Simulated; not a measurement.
The system is NaTiO2.

```xyz
4
Lattice="1.5066 0.8698 5.3990 -1.5066 0.8698 5.3990 0.0000 -1.7397 5.3990" Properties=species:S:1:pos:R:3 pbc="T T T"
Ti    0.0000    0.0000    8.0986
Na    0.0000    0.0000    0.0000
O     0.0000    0.0000    3.8257
O     0.0000    0.0000   12.3714
```

The cell comes from a database or a generator and needn't be the stable form of this composition.

* Program: an electronic-structure code
* Task: relaxation of cell and atoms
* Functional: PBEsol
* Potentials or basis: built-in PAW
* Cutoff: 420 eV (not typed: the program's choice for these potentials)
* k mesh: 10 × 10 × 10
* Occupations: fermi-dirac, width 0.05 eV
* Spin: no spin polarisation

At the start: volume 10.61 Å³/atom.

Question: Where does the relaxation end?

Answer: It ends after 7 steps and the volume is 10.34 Å³/atom (-2.5 %); space group R-3m (No. 166, to 0.05 Å).

The path:
```
step  energy change (eV)  largest force (eV/Å)  volume (Å³)
   1              0.0000                0.0313        42.45
   2             -0.0328                0.1730        41.69
   3             -0.0380                0.0114        41.50
   4             -0.0383                0.0090        41.43
   5             -0.0357                0.0084        41.43
   6             -0.0359                0.0056        41.37
   7             -0.0357                0.0056        41.37
```

Final structure:
```yaml
crystal:
  lattice:
    - [1.47634, 0.85237, 5.47956]
    - [-1.47634, 0.85237, 5.47956]
    - [0.00000, -1.70473, 5.47956]
  atoms:
    - { symbol: Ti, position: [0.50000, 0.50000, 0.50000] }
    - { symbol: Na, position: [0.00000, 0.00000, 0.00000] }
    - { symbol: O, position: [0.23655, 0.23655, 0.23655] }
    - { symbol: O, position: [0.76345, 0.76345, 0.76345] }
```

Caveat: the plane-wave basis is chosen anew once the cell has moved, so the energies of steps on either side of that aren't comparable; the pressure holds a Pulay correction of +0.6 GPa for the finite cutoff; an odd number of electrons without spin polarisation forces a metal; a magnetic or distorted state may lie lower; the PAW data sets come from PBE, with cores solved anew for the run's functional, which leaves a small shift of forces and pressure.

Time and hardware: the PBEsol cell relaxation behind this (4 atoms in its input) took 23 s of wall time on 2 threads of Arm Neoverse V1, with a peak memory of 0.41 GiB. Command: `dft run input.yaml --threads 2 --pin off --max-ram 5632MiB --backend cpu --events-out ev --progress --plain --runs-dir out`. The host was shared, so the time is rough. The program was a development build.
